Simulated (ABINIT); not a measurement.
The system is TiPd.

```
Pd Ti
1.0
     3.18000    0.00000    0.00000
     0.00000    3.18000    0.00000
     0.00000    0.00000    3.18000
Pd Ti
1 1
Direct
  0.00000 0.00000 0.00000
  0.50000 0.50000 0.50000
```

Base run:

| Quantity | Value |
| --- | --- |
| Program | ABINIT 10.8.3 (patched build) |
| Functional | WC |
| Potentials or basis | JTH PAW PBE v2.0 |
| Cutoff | 599 eV |
| k mesh | 8 × 8 × 8 |
| Occupations | fermi-dirac, width 0.05 eV |
| Spin | no spin polarisation |

Its results: band gap on the k mesh none (metal or under the smearing width); pressure -6.0 GPa.

**Question.** The run is repeated on the same cell with these changes: functional from WC to AM05. What comes out?

**Answer.** Band gap on the k mesh none (metal or under the smearing width); pressure -6.8 GPa.

Caveats: the PAW data sets were made with another functional, which shifts forces and pressure a little.

Wall times with 2 atoms in the input: WC band structure, 34 s; AM05 band structure, 39 s. They ran on one thread of AMD EPYC 9R45 (Zen 5). Launch command: `abinit run.abi > log 2>&1`. Each time covers all that its run computed. The hosts were shared with other jobs.
